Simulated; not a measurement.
**Does relaxation matter for the field gradients of Li6WO6?**

Start: a Materials Project structure (computed, not necessarily an observed phase), atoms as given.

Space group R-3:H (No. 148); a = 5.6775, c = 13.5450 Å, γ = 120.00°.

| site | Wyckoff | site symmetry | x | y | z |
| --- | --- | --- | --- | --- | --- |
| Li | 18f | 1 | 0.3541 | 0.0722 | 0.5611 |
| W | 3a | -3. | 0.0000 | 0.0000 | 0.0000 |
| O | 18f | 1 | 0.3806 | 0.0645 | 0.4157 |

One atom of each set is listed; the run and its k-mesh use a cell of 13 atoms with edges of 5.58, 5.58, 5.58 Å.

Method: Kohn–Sham DFT, PBE, plane waves and PAW (field gradients read without the response of the frozen cores, which leaves them typically 4 to 6 % off), scalar-relativistic, 420 eV cutoff, Γ-centred 5×5×5 k-points, Fermi–Dirac smearing 0.02 eV.

The largest force at the start is 0.13 eV/Å. Relaxing the ions at fixed cell moves them by 0.009 Å at most (atom 2, Li) and 0.008 Å rms.

```
site  moved (Å)                  first shell before                   first shell after  V_zz before (10²¹ V/m²)  η before
  Li      0.009                  4 O at 1.89–2.03 Å                  4 O at 1.89–2.04 Å                    -0.19      0.55
   W      0.000                       6 O at 1.93 Å                       6 O at 1.94 Å                     0.64      0.00
   O      0.007  4 Li at 1.89–2.03 Å, 1 W at 1.93 Å  4 Li at 1.89–2.04 Å, 1 W at 1.94 Å                    -1.19      0.55
```

Task: What are V_zz and η after the relaxation?

Result: 

| site | V_zz after | η after | change of V_zz |
| --- | --- | --- | --- |
| Li | -0.19 | 0.52 | 0.00 |
| W | 1.55 | 0.00 | +0.91 |
| O | -1.17 | 0.65 | +0.02 |

The largest change of V_zz is on W, from 0.64 to 1.55. In per cent, |V_zz| changes by +145 on W, -2 on O (all sites that start above 0.5).

Without spin–orbit coupling the gradients at and beside W can be off by some per cent, at some sites by more.

Of two timed runs behind this (inputs of 13 atoms), the shorter took 6.6 s of wall time and the longer 13 s, on one thread of Intel Xeon Platinum 8488C (Sapphire Rapids). Launch command: `dft run input.yaml --threads 1 --pin off --max-ram 3072MiB --backend cpu --events-out ev --progress --plain --runs-dir out`. The hosts were shared, and the program was a development build.
